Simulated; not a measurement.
**EuCd2Sb2 (P-3m1): equation of state**

One table from this session's results is given with a row withheld; the runs are named, their logs left out.

Computed with an electronic-structure code (DFT r²SCAN, scalar-relativistic, plane waves, PAW, unless a step's input says otherwise).

**The system as given**

Symmetry: P-3m1, No. 164, trigonal system. The conventional cell has a = 4.743 Å, b = 4.743 Å, c = 7.683 Å, α = 90.00°, β = 90.00°, γ = 120.00°. Cd (site symmetry 3m) is surrounded by 4 Sb at 2.89 to 2.99 Å. Eu (site symmetry -3m) has 6 Sb at 3.33 Å in its first shell of neighbours. Sb (site symmetry 3m) has 4 Cd at 2.89 to 2.99 Å and 3 Eu at 3.33 Å in its first shell of neighbours.

As a file:

```cif
data_structure
_symmetry_space_group_name_H-M 'P-3m1'
_symmetry_Int_Tables_number 164
_cell_length_a 4.7430
_cell_length_b 4.7430
_cell_length_c 7.6834
_cell_angle_alpha 90.000
_cell_angle_beta 90.000
_cell_angle_gamma 120.000
_cell_volume 149.69
loop_
_atom_site_label
_atom_site_type_symbol
_atom_site_symmetry_multiplicity
_atom_site_Wyckoff_symbol
_atom_site_fract_x
_atom_site_fract_y
_atom_site_fract_z
_atom_site_occupancy
Cd1 Cd 2 d 0.66667 0.33333 0.36550 1
Eu1 Eu 1 a 0.00000 0.00000 0.00000 1
Sb1 Sb 2 d 0.66667 0.33333 0.75424 1
```

An earlier run at r²SCAN left this cell at 29.938 Å³/atom and -0.01 GPa (8×8×4 mesh).

Volume factors to run: 0.980, 1.020, 0.960, 1.040, 1.070.

The first run:

Contents of input.yaml:

```yaml
crystal:
  lattice:
    - [4.7111765659, 0.0, 0.0]
    - [-2.355588283, 4.0799985878, 0.0]
    - [0.0, 0.0, 7.6317880689]
  atoms:
    - { symbol: Cd, position: [0.6666666667, 0.3333333333, 0.3655022106] }
    - { symbol: Cd, position: [0.3333333333, 0.6666666667, 0.6344977894] }
    - { symbol: Eu, position: [0.0, 0.0, 0.0], spin: 7.61 }
    - { symbol: Sb, position: [0.6666666667, 0.3333333333, 0.7542412626] }
    - { symbol: Sb, position: [0.3333333333, 0.6666666667, 0.2457587374] }
basis:
  ecutwfc: 500
  ecutrho_ratio: 4
kpoints:
  mp_grid: { grid: [8, 8, 4] }
hamiltonian:
  xc: r2scan
scf:
  occupations: { method: gaussian, width: 0.05 }
output:
  forces: true
  stress: true
  eigenvalues: true
  populations: true
magnetization:
  spin_polarized: true
relax:
  f_tol: 0.01
  max_steps: 40
  cell: { stress_tol: 0.1, fix: [volume] }
```

Command:

```sh
> dft run input.yaml --threads 4 --pin off --max-ram 7168MiB --backend cpu --events-out ev --progress --plain --runs-dir out
```

Steps of the session up to this table: Scaling the volume by 0.980; Scaling the volume by 1.020; Scaling the volume by 0.960; At 1.040 of the relaxed volume; Scaling the volume by 1.070.

One table of the session follows, with a row left open; its other results are not shown here.

It belongs to the step «Energy and pressure against volume». 

| volume (Å³/atom) | energy (meV/atom) | pressure (GPa) | moment of atom 3 (μB) |
| --- | --- | --- | --- |
| 28.740 | 6.76 | 1.89 | 6.90 |
| 29.339 | 1.60 | 0.89 | 6.91 |
| 29.938 | 0.00 | -0.01 | 6.91 |
| 30.537 | ? | ? | ? |
| 31.135 | 6.09 | -1.56 | 6.93 |
| 32.033 | 17.59 | -2.52 | 6.94 |

Q: Estimate the row for volume (Å³/atom) = 30.537 from the others.

Worked estimate for «energy (meV/atom)». A straight line through the neighbours (29.938, 0.00) and (31.135, 6.09) gives 0.00 + (6.09 − 0.00) × (30.537 − 29.938) / (31.135 − 29.938) = 3.05; a parabola fitted to 4 rows on both sides gives 1.66.

**Answer.** energy (meV/atom): 1.60; pressure (GPa): -0.83; moment of atom 3 (μB): 6.92. In «energy (meV/atom)» the line misses by +1.45 and the parabola by +0.06.

To keep in mind: Warnings in the runs' records: given moment on shells, stability check not made.

Timing: 6 of the runs behind this (inputs of 5 atoms) needed 89 s to 1.7 min of wall time each (median 95 s), on 4 threads of Arm Neoverse V2. The hosts were shared with other jobs. The program was a development build.
